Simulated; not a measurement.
## Property card for Te

Theory: DFT PBE, scalar-relativistic, plane waves, PAW.

Settings: cutoff 420 eV, Γ-centred mesh 14×10×6 on the computed 4-atom cell, Gaussian smearing of 0.10 eV; no spin polarisation.

The structure is relaxed at this level of theory with its symmetry kept. This simple cubic form isn't the element's structure at ambient conditions.

```
Te
1.0
     3.20693    0.00000    0.00000
     0.00000    4.51488    0.00000
     0.00000    0.00000    9.05274
Te
4
Direct
  0.50000 0.49948 0.76000
  0.50000 0.50052 0.26000
  0.50000 0.00014 0.01000
  0.50000 0.99986 0.51000
```

| Property | Result |
| --- | --- |
| Space group | Cmmm (No. 65) |
| Volume per atom | 32.77 Å³ |
| Formation energy from the elements' standard states (uncorrected) | +0.043 eV/atom |
| Kohn–Sham band gap | none (metal) |
| Density of states at the Fermi level | 2.41 states/eV per cell |
| Löwdin character within 0.5 eV of the Fermi level | Te 5p 93 % |
| Bader charges (e) | Te (4 in the cell) 0.00 |

Spin-orbit coupling is left out, which matters for the bands of heavy elements.

Of two timed runs behind this (inputs of 3 to 4 atoms), the shorter took 10 s of wall time and the longer 2.5 min, on one thread (processor not recorded). Of these: PBE single point, 2.5 min. The program was a development build.
